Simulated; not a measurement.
Write the native input for the program that does the following.

```
Task                : single point
Functional          : PBE
Potentials or basis : built-in PAW
Cutoff              : 420 eV (not typed: the program's choice for these potentials)
k mesh              : 8 × 8 × 8
Occupations         : fermi-dirac, width 0.05 eV
Spin                : no spin polarisation
```

Crystal: HgS.

```
CELL_PARAMETERS angstrom
0.00000 2.79076 2.79076
2.79076 0.00000 2.79076
2.79076 2.79076 0.00000
ATOMIC_POSITIONS crystal
Hg 0.98708 0.00570 0.00066
S 0.50421 0.49313 0.50371
```

The cell comes from a database or a generator and needn't be the stable form of this composition.

The cell isn't the ideal one: atoms moved at random, drawn with an rms of 0.05 Å.

The input as run:

input.yaml

```yaml
crystal:
  lattice:
    - [0.0, 2.790765, 2.790765]
    - [2.790765, 0.0, 2.790765]
    - [2.790765, 2.790765, 0.0]
  atoms:
    - { symbol: Hg, position: [-0.012916, 0.005701, 0.000657] }
    - { symbol: S, position: [0.50421, 0.493133, 0.503708] }
hamiltonian:
  xc: pbe
  pseudopotentials: { kind: paw }
kpoints:
  mp_grid: { grid: [8, 8, 8] }
scf:
  occupations: { method: fermi_dirac, width: 0.05 }
output:
  forces: true
  stress: true
  eigenvalues: true
```

Potentials or basis: built-in PAW.

The run is started by

```sh
$ dft run input.yaml --threads 2 --pin off --max-ram 5120MiB --backend cpu --events-out ev --progress --plain --runs-dir out
```

Results of the run:

```json
{"Pressure": "-0.5 GPa", "Largest force": "0.095 eV/Å", "Band gap on the k mesh": "none (metal or under the smearing width)"}
```

It took 3.2 s on 2 threads of Intel(R) Xeon(R) 6975P-C (Granite Rapids) (shared host), peak memory 0.52 GiB.
